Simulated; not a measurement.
# SiO2: a test of stability by relaxation, part 3 of 4

This session takes SiO2 and sets out to break the symmetry and see whether a relaxation comes back.

DFT PBEsol, scalar-relativistic, plane waves, PAW. Earlier steps stand in the parts before.

**6. Relaxing from there**

input.yaml

```yaml
crystal:
  lattice:
    - [5.112069744, -0.2703518863, 0.0422121282]
    - [-0.2703518863, 5.3252985686, 0.2233823456]
    - [0.0588217611, 0.3112788556, 7.4732322422]
  atoms:
    - { symbol: Si, position: [0.8099516729, 0.7909354638, 0.4990224085] }
    - { symbol: Si, position: [0.7004801918, 0.2739682031, 0.2564838956] }
    - { symbol: Si, position: [0.1966116702, 0.2075804821, 0.007044369] }
    - { symbol: Si, position: [0.3058760167, 0.7122096819, 0.7606609682] }
    - { symbol: O, position: [0.2498304231, 0.4085600129, 0.8251334834] }
    - { symbol: O, position: [0.1193600053, 0.7676467383, 0.590301694] }
    - { symbol: O, position: [0.7314133052, 0.6000577475, 0.3142233179] }
    - { symbol: O, position: [0.8994155416, 0.2302775028, 0.0684599711] }
    - { symbol: O, position: [0.7517530366, 0.1169748724, 0.4232139972] }
    - { symbol: O, position: [0.6056184511, 0.7418625891, 0.664200974] }
    - { symbol: O, position: [0.2253629814, 0.8972546098, 0.9170866001] }
    - { symbol: O, position: [0.4043267041, 0.2526720961, 0.1741683211] }
basis:
  ecutwfc: 420
kpoints:
  mp_grid: { grid: [4, 4, 4] }
hamiltonian:
  xc: pbesol
scf:
  occupations: { method: gaussian, width: 0.05 }
output:
  forces: true
  stress: true
  eigenvalues: true
relax:
  adjacent_minimum: "off"
  f_tol: 0.01
  max_steps: 80
  cell: { stress_tol: 0.1 }
```

Command:

```sh
$ dft run input.yaml --threads 2 --pin off --max-ram 5120MiB --backend cpu --events-out ev --progress --plain --runs-dir out
```

Output:

```text
Warning: RAYON_NUM_THREADS=2 ignored (pool sized by the plan → 2); use --threads N
Engine: dft, aarch64-unknown-linux-gnu
Pseudopotentials: kind: paw
Pseudopotential: Si, paw, valence charge 4, recommended cutoff 420 eV (normal), Si.paw
Pseudopotential: O, paw, valence charge 6, recommended cutoff 420 eV (normal), O.paw
Functional definition: PBEsol
  exchange = pbesol_x
  correlation = pbesol_c
Crystal: 12 atoms, lattice volume = 202.524 Å³
Basis set: ecut = 420 eV, 3967 PW (Γ), exchange–correlation on 72×72×100 points (8 copies of the dense FFT grid, shifted against one another)
Bands: 44, of which v1, the nominal top of the filled ones, is band 32 counted from 1 (31 counted from 0)
Symmetry: 1 space group operations
Space group: P1 (ITA 1), of the structure as read, at distance tolerance 5.9e-5 Å
k-points: 36 of 64 (time reversal used)
Non-local potential: Si, projectors of the file, l = 0: 2, l = 1: 2, l = 2: 2
Non-local potential: O, projectors of the file, l = 0: 2, l = 1: 2, l = 2: 1
PAW form: soft (Blöchl's): semilocal exchange-correlation on the pseudo side does not see the compensation charge
PAW frozen core: Si, regenerated for the run's functional, and the local potential with it (the file was generated under x = pbe(κ = 0.804, μ = 0.2195149727645171), c = pbe(β = 0.06672455060314922))
PAW frozen core: O, regenerated for the run's functional, and the local potential with it (the file was generated under x = pbe(κ = 0.804, μ = 0.2195149727645171), c = pbe(β = 0.06672455060314922))
PAW one-centre angular grid: Si, 110 points (default); XC on 64 Gauss nodes
PAW one-centre angular grid: O, 110 points (default); XC on 64 Gauss nodes
Initial density: superposition of atomic densities (neutral atoms: chi_scale 0, normalization atom), corrected by the library's trained network
Initial wavefunctions: pseudopotential atomic-orbital guess
Functional: x = pbesol(κ = 0.804, μ = 0.12345679012345678), c = pbesol(β = 0.046)
SCF iter   1: F=—  HF=-6982.972122 eV  |F-HF|=—  |Δ(HF+E_count)|=         —  Δρ=1.05e-2  dr2=1.72e-1  ethr=1.77e-3  ⟨swp⟩=6.5  Hψ=8282  notcnv=0  defer=77
preconditioner: auto → Resta (q_TF=auto, 2.252 Å⁻¹)  ε∞=2.9  [insulator: Δε(μ)=3.951 eV  Ē_g=14.986 eV  σ=0.050 eV  W_gap=1.00  n_scr=36 (ndim 8)  ℏωp=20.9 eV  f_vac=0.266  D(μ)=0.00/eV (n_scr^D=0)  ε∞_Penn≈2.9]
SCF iter   2: F=—  HF=-6982.929068 eV  |F-HF|=—  |Δ(HF+E_count)|=   4.31e-2  Δρ=2.04e-3  dr2=4.36e-3  ethr=2.68e-4  ⟨swp⟩=2.2  Hψ=2974  notcnv=0  defer=199
SCF iter   3: F=—  HF=-6982.928811 eV  |F-HF|=—  |Δ(HF+E_count)|=   2.57e-4  Δρ=6.49e-4  dr2=5.74e-4  ethr=6.82e-6  ⟨swp⟩=2.0  Hψ=2249  notcnv=0  defer=199
SCF iter   4: F=—  HF=-6982.929306 eV  |F-HF|=—  |Δ(HF+E_count)|=   4.95e-4  Δρ=3.78e-4  dr2=2.39e-4  ethr=8.97e-7  ⟨swp⟩=2.0  Hψ=2186  notcnv=0  defer=199
SCF iter   5: F=—  HF=-6982.929310 eV  |F-HF|=—  |Δ(HF+E_count)|=   3.38e-6  Δρ=5.94e-5  dr2=1.04e-5  ethr=3.74e-7  ⟨swp⟩=2.0  Hψ=2285  notcnv=0  defer=199
SCF iter   6: F=—  HF=-6982.929418 eV  |F-HF|=—  |Δ(HF+E_count)|=   1.08e-4  Δρ=4.16e-5  dr2=3.00e-6  ethr=1.63e-8  ⟨swp⟩=2.0  Hψ=2396  notcnv=0  defer=199
SCF iter   7: F=—  HF=-6982.929418 eV  |F-HF|=—  |Δ(HF+E_count)|=   5.02e-7  Δρ=1.59e-5  dr2=5.03e-7  ethr=4.69e-9  ⟨swp⟩=2.0  Hψ=2188  notcnv=0  defer=199
SCF iter   8: F=-6982.929418 eV  HF=-6982.929418 eV  |F-HF|=5.65e-8  |Δ(HF+E_count)|=   1.79e-7  Δρ=3.84e-6  dr2=3.74e-8  ethr=1.56e-10  ⟨swp⟩=14.3  Hψ=8849  notcnv=0
SCF 1 converged in 8 iterations: F = -6982.929418 eV  dr2 = 3.74e-8
relax step   1: F+E_penalty+E_count = -6982.92941832 eV  Δ(F+E_penalty+E_count) = +0.000e0 eV  max|allowed force component| = 6.143e0 eV/Å  Δτ_max = 0.0000 Å  P = -12.366 GPa  Ω = 202.524 Å³  (8 SCF iters, dr2 threshold 1.00e-7 eV, accepted)
Crystal: 12 atoms, lattice volume = 191.144 Å³
Basis set: ecut = 420 eV, 3763 PW (Γ), exchange–correlation on 72×72×100 points (8 copies of the dense FFT grid, shifted against one another)
Initial density: handed on by an earlier stage of this run
Initial wavefunctions: those handed on with the density
iter 1 solved again at ethr=5.25e-4 eV; its pass at ethr=3.10e-3 eV (dr2=3.36e-1 eV) is discarded
SCF iter   1: F=—  HF=-6985.227306 eV  |F-HF|=—  |Δ(HF+E_count)|=         —  Δρ=1.48e-2  dr2=3.36e-1  ethr=5.25e-4  ⟨swp⟩=2.8  Hψ=8611  notcnv=0
preconditioner: auto → Resta (q_TF=auto, 2.273 Å⁻¹)  ε∞=2.8  [insulator: Δε(μ)=5.024 eV  Ē_g=15.802 eV  σ=0.050 eV  W_gap=1.00  n_scr=36 (ndim 8)  ℏωp=21.5 eV  f_vac=0.239  D(μ)=0.00/eV (n_scr^D=0)  ε∞_Penn≈2.8]
SCF iter   2: F=—  HF=-6985.133122 eV  |F-HF|=—  |Δ(HF+E_count)|=   9.42e-2  Δρ=5.93e-3  dr2=4.78e-2  ethr=5.25e-4  ⟨swp⟩=3.1  Hψ=3208  notcnv=0
SCF iter   3: F=—  HF=-6985.122926 eV  |F-HF|=—  |Δ(HF+E_count)|=   1.02e-2  Δρ=2.48e-3  dr2=1.05e-2  ethr=7.47e-5  ⟨swp⟩=2.1  Hψ=2702  notcnv=0  defer=3
SCF iter   4: F=—  HF=-6985.121812 eV  |F-HF|=—  |Δ(HF+E_count)|=   1.11e-3  Δρ=6.03e-4  dr2=8.46e-4  ethr=1.63e-5  ⟨swp⟩=2.0  Hψ=2480  notcnv=0  defer=3
SCF iter   5: F=—  HF=-6985.122188 eV  |F-HF|=—  |Δ(HF+E_count)|=   3.76e-4  Δρ=3.65e-4  dr2=2.34e-4  ethr=1.32e-6  ⟨swp⟩=2.0  Hψ=2455  notcnv=0  defer=3
SCF iter   6: F=—  HF=-6985.122295 eV  |F-HF|=—  |Δ(HF+E_count)|=   1.07e-4  Δρ=8.98e-5  dr2=1.77e-5  ethr=3.66e-7  ⟨swp⟩=2.1  Hψ=2461  notcnv=0  defer=3
SCF iter   7: F=—  HF=-6985.122331 eV  |F-HF|=—  |Δ(HF+E_count)|=   3.63e-5  Δρ=4.20e-5  dr2=2.78e-6  ethr=2.77e-8  ⟨swp⟩=2.0  Hψ=2348  notcnv=0  defer=3
SCF iter   8: F=-6985.122333 eV  HF=-6985.122333 eV  |F-HF|=4.57e-7  |Δ(HF+E_count)|=   1.44e-6  Δρ=1.67e-5  dr2=4.76e-7  ethr=1.87e-9  ⟨swp⟩=10.4  Hψ=8662  notcnv=0
SCF 2 converged in 8 iterations: F = -6985.122333 eV  dr2 = 4.76e-7
relax step   2: F+E_penalty+E_count = -6985.12233319 eV  Δ(F+E_penalty+E_count) = -2.193e0 eV  max|allowed force component| = 4.028e0 eV/Å  Δτ_max = 0.0758 Å  P = -8.013 GPa  Ω = 191.144 Å³  energy of the carried Pulay correction = +3.685e-2 eV  (8 SCF iters, dr2 threshold 1.20e-6 eV, accepted)
Crystal: 12 atoms, lattice volume = 179.586 Å³
Basis set: ecut = 420 eV, 3523 PW (Γ), exchange–correlation on 72×72×100 points (8 copies of the dense FFT grid, shifted against one another)
iter 1 solved again at ethr=7.27e-4 eV; its pass at ethr=3.10e-3 eV (dr2=4.65e-1 eV) is discarded
SCF iter   1: F=—  HF=-6986.586838 eV  |F-HF|=—  |Δ(HF+E_count)|=         —  Δρ=1.84e-2  dr2=4.65e-1  ethr=7.27e-4  ⟨swp⟩=2.4  Hψ=9256  notcnv=0
preconditioner: auto → Resta (q_TF=auto, 2.297 Å⁻¹)  ε∞=2.8  [insulator: Δε(μ)=5.636 eV  Ē_g=16.510 eV  σ=0.050 eV  W_gap=1.00  n_scr=36 (ndim 8)  ℏωp=22.2 eV  f_vac=0.224  D(μ)=0.00/eV (n_scr^D=0)  ε∞_Penn≈2.8]
SCF iter   2: F=—  HF=-6986.452804 eV  |F-HF|=—  |Δ(HF+E_count)|=   1.34e-1  Δρ=7.23e-3  dr2=6.32e-2  ethr=7.26e-4  ⟨swp⟩=3.0  Hψ=3225  notcnv=0
SCF iter   3: F=—  HF=-6986.439021 eV  |F-HF|=—  |Δ(HF+E_count)|=   1.38e-2  Δρ=2.83e-3  dr2=1.21e-2  ethr=9.87e-5  ⟨swp⟩=2.5  Hψ=2931  notcnv=0
SCF iter   4: F=—  HF=-6986.438122 eV  |F-HF|=—  |Δ(HF+E_count)|=   8.99e-4  Δρ=6.14e-4  dr2=8.56e-4  ethr=1.89e-5  ⟨swp⟩=2.2  Hψ=2598  notcnv=0
SCF iter   5: F=—  HF=-6986.438720 eV  |F-HF|=—  |Δ(HF+E_count)|=   5.98e-4  Δρ=4.20e-4  dr2=2.51e-4  ethr=1.34e-6  ⟨swp⟩=2.0  Hψ=2419  notcnv=0
SCF iter   6: F=—  HF=-6986.438798 eV  |F-HF|=—  |Δ(HF+E_count)|=   7.83e-5  Δρ=9.12e-5  dr2=1.57e-5  ethr=3.91e-7  ⟨swp⟩=2.0  Hψ=2445  notcnv=0
SCF iter   7: F=-6986.438838 eV  HF=-6986.438836 eV  |F-HF|=1.80e-6  |Δ(HF+E_count)|=   3.82e-5  Δρ=1.91e-5  dr2=7.37e-7  ethr=1.87e-9  ⟨swp⟩=8.4  Hψ=9080  notcnv=0
SCF 3 converged in 7 iterations: F = -6986.438838 eV  dr2 = 7.37e-7
relax step   3: F+E_penalty+E_count = -6986.43883802 eV  Δ(F+E_penalty+E_count) = -1.317e0 eV  max|allowed force component| = 7.689e-1 eV/Å  Δτ_max = 0.1006 Å  P = -0.958 GPa  Ω = 179.586 Å³  energy of the carried Pulay correction = +7.652e-2 eV  (7 SCF iters, dr2 threshold 1.20e-6 eV, accepted)
[... 12 lines left out ...]
relax step   4: F+E_penalty+E_count = -6986.48302809 eV  Δ(F+E_penalty+E_count) = -4.419e-2 eV  max|allowed force component| = 2.885e-2 eV/Å  Δτ_max = 0.0769 Å  P = +0.048 GPa  Ω = 179.587 Å³  energy of the carried Pulay correction = +7.652e-2 eV  (7 SCF iters, dr2 threshold 1.20e-6 eV, accepted)
[... 12 lines left out ...]
relax step   5: F+E_penalty+E_count = -6986.48181359 eV  Δ(F+E_penalty+E_count) = +1.215e-3 eV  max|allowed force component| = 6.048e-3 eV/Å  Δτ_max = 0.0137 Å  P = +0.062 GPa  Ω = 180.143 Å³  energy of the carried Pulay correction = +7.455e-2 eV  (7 SCF iters, dr2 threshold 5.20e-8 eV, accepted)
[... 13 lines left out ...]
relax step   6: F+E_penalty+E_count = -6986.47889244 eV  Δ(F+E_penalty+E_count) = +2.921e-3 eV  max|allowed force component| = 2.142e-2 eV/Å  Δτ_max = 0.0163 Å  P = -0.073 GPa  Ω = 181.071 Å³  energy of the carried Pulay correction = +7.129e-2 eV  (8 SCF iters, accepted)
[... 11 lines left out ...]
relax step   7: F+E_penalty+E_count = -6986.47802593 eV  Δ(F+E_penalty+E_count) = +8.665e-4 eV  max|allowed force component| = 1.869e-3 eV/Å  Δτ_max = 0.0076 Å  P = +0.002 GPa  Ω = 181.371 Å³  energy of the carried Pulay correction = +7.024e-2 eV  (6 SCF iters, dr2 threshold 2.87e-8 eV, accepted)
[... 11 lines left out ...]
relax step   8: F+E_penalty+E_count = -6986.45832164 eV  Δ(F+E_penalty+E_count) = +1.970e-2 eV  max|allowed force component| = 2.288e-3 eV/Å  Δτ_max = 0.0000 Å  P = -0.275 GPa  Ω = 181.371 Å³  stress off target by 4.72e-1 GPa  SCF on the basis re-selected at this cell (its energy is not comparable with the rows above)  (6 SCF iters)
[... 13 lines left out ...]
relax step   9: F+E_penalty+E_count = -6986.46979826 eV  Δ(F+E_penalty+E_count) = -1.148e-2 eV  max|allowed force component| = 3.472e-3 eV/Å  Δτ_max = 0.0365 Å  P = +0.021 GPa  Ω = 178.973 Å³  energy of the carried Pulay correction = +8.043e-3 eV  (7 SCF iters, dr2 threshold 5.56e-7 eV, accepted)
iter 1 solved again at ethr=1.49e-7 eV; its pass at ethr=3.10e-3 eV (dr2=9.53e-5 eV) is discarded
SCF iter   1: F=—  HF=-6986.461840 eV  |F-HF|=—  |Δ(HF+E_count)|=         —  Δρ=1.13e-4  dr2=3.16e-6  ethr=1.49e-7  ⟨swp⟩=4.1  Hψ=13153  notcnv=0
preconditioner: auto → Resta (q_TF=auto, 2.299 Å⁻¹)  ε∞=2.8  [insulator: Δε(μ)=5.565 eV  Ē_g=16.481 eV  σ=0.050 eV  W_gap=1.00  n_scr=36 (ndim 8)  ℏωp=22.2 eV  f_vac=0.242  D(μ)=0.00/eV (n_scr^D=0)  ε∞_Penn≈2.8]
SCF iter   2: F=—  HF=-6986.462202 eV  |F-HF|=—  |Δ(HF+E_count)|=   3.63e-4  Δρ=5.39e-5  dr2=8.03e-7  ethr=4.93e-9  ⟨swp⟩=2.0  Hψ=2525  notcnv=0
SCF iter   3: F=—  HF=-6986.462204 eV  |F-HF|=—  |Δ(HF+E_count)|=   1.48e-6  Δρ=1.65e-5  dr2=7.22e-8  ethr=1.26e-9  ⟨swp⟩=2.9  Hψ=2942  notcnv=0
SCF iter   4: F=—  HF=-6986.462204 eV  |F-HF|=—  |Δ(HF+E_count)|=   1.34e-7  Δρ=8.25e-7  dr2=7.33e-10  ethr=1.13e-10  ⟨swp⟩=2.0  Hψ=2614  notcnv=0
SCF iter   5: F=-6986.462204 eV  HF=-6986.462204 eV  |F-HF|=4.73e-11  |Δ(HF+E_count)|=   1.45e-9  Δρ=2.41e-7  dr2=8.65e-11  ethr=1.00e-12  ⟨swp⟩=6.8  Hψ=6106  notcnv=0
SCF 10 converged in 5 iterations: F = -6986.462204 eV  dr2 = 8.65e-11
relax step  10: F+E_penalty+E_count = -6986.46220397 eV  Δ(F+E_penalty+E_count) = +7.594e-3 eV  max|allowed force component| = 3.450e-3 eV/Å  Δτ_max = 0.0000 Å  P = -0.038 GPa  Ω = 178.973 Å³  stress off target by 5.02e-2 GPa  SCF on the basis re-selected at this cell (its energy is not comparable with the rows above)  (5 SCF iters)
basis re-selected at this cell: Δ(F+E_penalty+E_count) = +7.594e-3 eV, ΔP = -0.060 GPa vs the last step (what re-selecting the basis moved, of the pressure what is left beyond the Pulay correction that the steps carried, after the strain that the cell walked since its last selection, with what the two solves' SCF thresholds leave and, on support functions, any second-order correction that the steps lacked; it is no measure of the basis error at this ecutwfc). This SCF's stress stands 5.02e-2 GPa from its target on what of the cell is left free (relax.cell.stress_tol is 1.00e-1 GPa) and its largest allowed force component is 3.45e-3 eV/Å (relax.f_tol is 1.00e-2 eV/Å): within both
SCF converged after 5 iterations
Free energy (F): -6986.462204 eV
Harris-Foulkes:  -6986.462204 eV  (|F-HF|=4.73e-11)
Internal energy: -6986.462204 eV  (E = F + TS)
E sigma→0 (E₀):  -6986.462204 eV
Fermi energy:    3.786614 eV
--- Per-component energies (eV) ---
  E_band       = -377.486728
  E_kinetic    = 1603.309370
  E_local      = -4611.152731  (includes V_loc(G=0)·N_el)
  E_nonlocal   = 483.907164
  E_hartree    = 1696.588986
  E_xc         = -805.507302
  E_vxc        = -940.367132  (∫ρ·V_xc dr)
  E_paw        = -3223.847949  (= ΣΔE_a)
  E_vpaw       = -306.381706  (= ΣTr[D̂ρ^β])
  E_aug_tail   = 0.020814  (compensation charges beyond the density's cutoff)
  E_ewald      = -2130.189102
  E_core_change = 0.408546  (= ΣΔE_core)
  E_smearing   = -0.000000  (= −TS)
  E_closure    = 0.000000  (closes the sum)
  Σ components = -6986.462204   (vs F -6986.462204, Δ=0.00e0)
--- Forces (eV/Å), atoms counted from 1 ---
  atom   1  Si     0.00162039     0.00235913     0.00026191
  atom   2  Si    -0.00260766     0.00216666    -0.00082220
  atom   3  Si    -0.00212670    -0.00195136     0.00013585
  atom   4  Si     0.00280321    -0.00296463    -0.00018335
  atom   5  O      0.00088484    -0.00345036    -0.00174821
  atom   6  O      0.00202135    -0.00009254    -0.00102361
  atom   7  O     -0.00115475     0.00316339    -0.00148701
  atom   8  O     -0.00188457    -0.00021909    -0.00119174
  atom   9  O     -0.00019908     0.00317553     0.00209265
  atom  10  O      0.00193684    -0.00095437     0.00095839
  atom  11  O      0.00031876    -0.00269511     0.00159793
  atom  12  O     -0.00161246     0.00146257     0.00140933
  max |Σ_I F_I| component: 1.78e-7 eV/Å
--- Stress (GPa, compression-positive) ---
       -0.036702       0.012835       0.002749
        0.012835      -0.030752       0.006177
        0.002749       0.006177      -0.047926
  P = ⅓ Tr σ = -0.0385 GPa (-0.385 kbar)
--- Band table (eV; the first three rows and the last of 36) ---
  k-point 0: bands = ["-18.3107", "-17.4208", "-17.4206", "-16.2558", "-16.2216", "-16.2199", "-16.2054", "-16.2040", "-8.5609", "-6.4300", "-6.4251", "-4.7803", "-4.6910", "-4.6884", "-4.2019", "-4.0543", "-1.9119", "-1.9092", "-1.9086", "-1.3685", "-1.3078", "-1.0385", "-0.8337", "-0.7799", "-0.7782", "-0.3034", "-0.3031", "-0.1822", "0.3293", "0.7333", "0.7370", "1.0040", "6.5693", "9.6617", "9.6663", "9.9461", "9.9475", "10.4235", "10.6430", "11.8768", "11.8807", "11.9340", "12.0704", "12.1798"]
  k-point 1: bands = ["-18.2487", "-17.7828", "-17.0213", "-16.3616", "-16.2188", "-16.2178", "-16.2079", "-16.2062", "-8.3829", "-7.1988", "-5.7144", "-4.8769", "-4.6580", "-4.5872", "-4.3019", "-4.1560", "-1.8778", "-1.8587", "-1.7939", "-1.3121", "-1.2365", "-1.0160", "-0.9887", "-0.8512", "-0.8189", "-0.6944", "-0.0546", "0.1448", "0.3772", "0.5515", "0.6955", "0.8902", "6.9062", "8.8829", "9.8091", "10.1040", "10.4419", "10.5038", "10.5078", "11.4977", "11.6091", "11.8588", "12.0662", "12.2346"]
  k-point 2: bands = ["-18.0677", "-18.0676", "-16.6428", "-16.6427", "-16.2134", "-16.2133", "-16.2120", "-16.2119", "-7.8933", "-7.8932", "-5.1808", "-5.1805", "-4.5033", "-4.5032", "-4.3810", "-4.3808", "-1.8230", "-1.8228", "-1.5019", "-1.5018", "-1.0735", "-1.0735", "-0.9359", "-0.9357", "-0.9270", "-0.9269", "0.2309", "0.2310", "0.4916", "0.4916", "0.6065", "0.6067", "7.7787", "7.7790", "10.2831", "10.2834", "10.3556", "10.3560", "11.1288", "11.1294", "11.2452", "11.2453", "12.3285", "12.3289"]
  k-point 35: bands = ["-17.3916", "-17.3914", "-17.3913", "-17.3912", "-16.2711", "-16.2709", "-16.2708", "-16.2707", "-6.4526", "-6.4525", "-6.4524", "-6.4523", "-4.0911", "-4.0907", "-4.0906", "-4.0902", "-1.9590", "-1.9590", "-1.9586", "-1.9586", "-1.2229", "-1.2228", "-1.2217", "-1.2216", "-0.3460", "-0.3460", "-0.3455", "-0.3455", "0.3599", "0.3601", "0.3602", "0.3603", "10.0651", "10.0657", "10.0662", "10.0665", "10.5964", "10.5968", "10.5972", "10.5975", "11.1732", "11.1735", "11.1743", "11.1744"]
--- Relaxed structure (8 steps of the walk, 8 accepted, 2 SCFs on fresh bases) ---
  F+E_penalty+E_count = -6986.46220397 eV   max|allowed force component| = 3.450e-3 eV/Å   (the final SCF, on the basis selected at the relaxed cell)
  cell:  # Å, volume = 178.9729 Å³
    - [5.041413120669944, -0.001487117227760875, 6.628254619063523e-6]
    - [-0.0014213314283452213, 5.043819425644041, -3.241081484756103e-5]
    - [-0.0002167346001267778, -0.0004900961034415285, 7.038424765172905]
  atoms:
    - { symbol: Si, position: [0.7963354662119977, 0.7960122958760559, 0.49999217320721157] }
    - { symbol: Si, position: [0.703729671745036, 0.29593804093563536, 0.2500114148200307] }
    - { symbol: Si, position: [0.20365919869501511, 0.20400030171712902, -1.0879748455013223e-5] }
    - { symbol: Si, position: [0.29627401746152787, 0.7040521441659079, 0.7500098678803095] }
    - { symbol: O, position: [0.2597233886717202, 0.4022624333368506, 0.8237232568353122] }
    - { symbol: O, position: [0.09841695578879191, 0.759628530431797, 0.5733912092159444] }
    - { symbol: O, position: [0.7402892511744059, 0.5977420060225522, 0.3237111601409989] }
    - { symbol: O, position: [0.9015764005046362, 0.24037744305512554, 0.07338416166646688] }
    - { symbol: O, position: [0.7598772051133786, 0.09776291861828593, 0.42627123188781607] }
    - { symbol: O, position: [0.59839228426868, 0.7405208307411726, 0.6766127816675914] }
    - { symbol: O, position: [0.24012419155012774, 0.9022323315370273, 0.9262811697026491] }
    - { symbol: O, position: [0.40160196881468274, 0.25947072336246263, 0.17662245282412467] }
```

Wall time 2.8 min (2 threads of Arm Neoverse V2, shared host); peak memory 0.51 GiB.

The steps of the relaxation:

| step | energy from step 1 (eV/cell) | largest force component (eV/Å) | pressure (GPa) | volume (Å³) |
| --- | --- | --- | --- | --- |
| 1 | 0.0000 | 6.1430 | -12.37 | 202.52 |
| 2 | -2.1929 | 4.0280 | -8.01 | 191.14 |
| 3 | -3.5094 | 0.7689 | -0.96 | 179.59 |
| 4 | -3.5536 | 0.0289 | 0.05 | 179.59 |
| 5 | -3.5524 | 0.0060 | 0.06 | 180.14 |
| 6 | -3.5495 | 0.0214 | -0.07 | 181.07 |
| 7 | -3.5486 | 0.0019 | 0.00 | 181.37 |
| 8 | -3.5289 | 0.0023 | -0.27 | 181.37 |
| 9 | -3.5404 | 0.0035 | 0.02 | 178.97 |
| 10 | -3.5328 | 0.0034 | -0.04 | 178.97 |

Step 1 is the start. Steps 8, 10 each repeat the geometry before them on a plane-wave basis chosen anew, so the energy can jump there without any move. The walk judges its steps with a correction for the finite basis (Pulay term) that this column leaves out, so accepted steps can climb here and lower ones be refused.

|  | before | after | change |
| --- | --- | --- | --- |
| a (Å) | 5.119 | 5.041 | -1.5 % |
| b (Å) | 5.337 | 5.044 | -5.5 % |
| c (Å) | 7.480 | 7.038 | -5.9 % |
| α (°) | 85.24 | 90.00 | +5.6 % |
| β (°) | 89.20 | 90.00 | +0.9 % |
| γ (°) | 95.91 | 90.03 | -6.1 % |
| volume (Å³/atom) | 16.88 | 14.91 | -11.6 % |
| shortest distance (Å) | 1.486 | 1.618 | +8.9 % |
| space group (0.01 Å) | P1 | P4_32_12 | changed |

**7. The disturbance**

All atoms moved at random, sigma 0.02 Å a component. Displacements in the unstrained cell, with the mean shift removed:

| atom | ux (Å) | uy (Å) | uz (Å) |
| --- | --- | --- | --- |
| Si1 | 0.003 | 0.020 | -0.018 |
| Si2 | -0.026 | -0.006 | -0.007 |
| Si3 | -0.026 | -0.020 | -0.004 |
| Si4 | 0.005 | -0.019 | -0.035 |
| O5 | 0.006 | 0.008 | 0.002 |
| O6 | 0.009 | -0.021 | -0.002 |
| O7 | -0.001 | -0.023 | 0.031 |
| O8 | 0.013 | 0.040 | 0.007 |
| O9 | -0.002 | 0.032 | 0.018 |
| O10 | 0.001 | -0.018 | -0.015 |
| O11 | -0.001 | -0.010 | 0.030 |
| O12 | 0.018 | 0.019 | -0.005 |

(Continued in part 4 of 4.)
